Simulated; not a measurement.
NaNbN2: levels along high-symmetry lines

```
Na Nb N
1.0
     1.57207    0.90763    5.64426
    -1.57207    0.90763    5.64426
     0.00000   -1.81527    5.64426
Na Nb N
1 1 2
Direct
  0.50000 0.50000 0.50000
  0.00000 0.00000 0.00000
  0.73215 0.73215 0.73215
  0.26785 0.26785 0.26785
```

Atoms are numbered in the order listed.

The cell is the one relaxed in the Materials Project (mp-7017), not relaxed further here; entries there can be hypothetical.

The calculation used an electronic-structure code, DFT, r2SCAN, all-electron LAPW, scalar-relativistic.

Sampling and basis: a Γ-centred 11×11×11 k mesh, Fermi–Dirac smearing of 0.03 eV, basis error target 1 meV/atom, no spin polarisation.

Points in fractions of the reciprocal vectors of this cell: Γ (0, 0, 0), T (0.5, 0.5, 0.5), H2 (0.816, 0.184, 0.5), H0 (0.5, -0.184, 0.184), L (0.5, 0, 0), S0 (0.342, -0.342, 0), S2 (0.658, 0, 0.342), F (0.5, 0, 0.5). The path joins them by straight lines in the order Γ–T–H2–H0–L–Γ–S0–S2–F; legs that retrace an earlier one aren't tabulated. Energies are in eV from the top of the valence band.

Is there a gap, and where are the band edges?

1.24 eV, indirect from Γ to F (0.5, 0, 0.5).

List the levels between -8 and 6 eV at the symmetry points.


Γ: -5.39, -4.28 (×2), -0.78, 0.00 (×2), 1.55 (×2), 3.34, 5.77
T: -4.65, -4.26 (×2), -2.15, -0.06 (×2), 1.56 (×2), 3.82
H2: -4.26, -4.16, -3.27, -2.45, -2.26, -1.23, 1.99, 3.64, 3.73
H0: -4.26, -4.16, -3.27, -2.45, -2.26, -1.23, 1.99, 3.64, 3.73
L: -5.39, -3.60, -3.21, -2.77, -1.30, -0.89, 1.65, 3.51, 3.90
S0: -4.27, -4.11, -3.31, -2.37, -2.32, -1.27, 2.00, 3.69, 3.71
S2: -4.27, -4.11, -3.31, -2.37, -2.32, -1.27, 2.00, 3.69, 3.71
F: -5.58, -3.60, -2.89, -2.83, -1.05, -0.91, 1.24, 3.51, 3.90

Cost: the run behind this (4 atoms in its input) needed 2.3 min (wall time) on one thread of Arm Neoverse V1. Launch command: `dft run input.yaml --threads 1 --pin off --max-ram 4096MiB --backend cpu --events-out ev --progress --plain --runs-dir out`. The host was shared, and the program was a development build.
